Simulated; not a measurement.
The system is InAs.

```
In As
1.0
     4.31140    0.00000    0.00000
    -2.15570    3.73378    0.00000
     0.00000    0.00000    7.08879
In As
2 2
Direct
  0.33333 0.66667 0.00059
  0.66667 0.33333 0.50059
  0.33333 0.66667 0.37491
  0.66667 0.33333 0.87491
```

Measurements of this composition are mostly on another form, of space group No. 216.

```yaml
Program: an electronic-structure code
Task: relaxation of cell and atoms
Functional: LDA
Potentials_or_basis: built-in PAW
Cutoff: "420 eV (not typed: the program's choice for these potentials)"
k_mesh: 7 × 7 × 4
Occupations: fermi-dirac, width 0.05 eV
Spin: no spin polarisation
```

At the start: volume 28.53 Å³/atom.

Where does the relaxation end?

It ends after 5 steps and the volume is 27.35 Å³/atom (-4.1 %); space group P6_3mc (No. 186, to 0.05 Å).

The path:
| step | energy change (eV) | largest force (eV/Å) | volume (Å³) |
| --- | --- | --- | --- |
| 1 | 0.0000 | 0.0013 | 114.11 |
| 2 | -0.0265 | 0.0017 | 107.07 |
| 3 | -0.0357 | 0.0007 | 109.59 |
| 4 | -0.0358 | 0.0004 | 109.41 |
| 5 | -0.0351 | 0.0004 | 109.41 |

Final structure:
```
CELL_PARAMETERS angstrom
4.25174 0.00000 0.00000
-2.12587 3.68211 0.00000
0.00000 0.00000 6.98860
ATOMIC_POSITIONS crystal
In 0.33333 0.66667 0.00065
In 0.66667 0.33333 0.50065
As 0.33333 0.66667 0.37485
As 0.66667 0.33333 0.87485
```

Caveat: the plane-wave basis is chosen anew once the cell has moved, so the energies of steps on either side of that aren't comparable; the PAW data sets come from PBE, with cores solved anew for the run's functional, which leaves a small shift of forces and pressure.

Time and hardware: the LDA cell relaxation behind this (4 atoms in its input) took 27 s on 2 threads of Intel Xeon at 2.5 GHz (Skylake/Cascade Lake), with a peak memory of 0.41 GiB. The command was `dft run input.yaml --threads 2 --pin off --max-ram 5632MiB --backend cpu --events-out ev --progress --plain --runs-dir out`. The host was shared, and the program was a development build.
